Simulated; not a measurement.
Wires are cut from relaxed bulk BP (P6_3mc, not its usual structure, 11.54 Å³/atom, gap on the mesh 0.83 eV); atoms and period are relaxed, and energies count from that bulk.

These are results of DFT PBEsol, scalar-relativistic, plane waves, PAW, not measurements.

Cutoff 420 eV, Gaussian smearing of 0.05 eV, energies at zero smearing, symmetry of each start kept, collinear spin where a moment is listed.

```json
{"start": "[001] wire, 18 host atoms a period", "atoms": "18", "k mesh": "1×1×6", "excess energy (eV per host atom)": "0.907", "line energy (eV/Å)": "3.258", "period (Å)": "5.013", "gap on the mesh (eV)": "0.90", "highest filled level or Fermi level under vacuum (eV)": "5.74", "size of the moment (μB per cell)": "0.00"}
{"start": "[001] wire, 26 host atoms a period", "atoms": "26", "k mesh": "1×1×6", "excess energy (eV per host atom)": "0.604", "line energy (eV/Å)": "2.949", "period (Å)": "5.327", "gap on the mesh (eV)": "0.91", "highest filled level or Fermi level under vacuum (eV)": "5.85", "size of the moment (μB per cell)": "0.00"}
```

Each run keeps its start's symmetry and one magnetic start, so lower states can exist.

Cost: 2 runs of about 76 core-minutes in all, on AMD EPYC 7R43 (Zen 3) (shared hosts).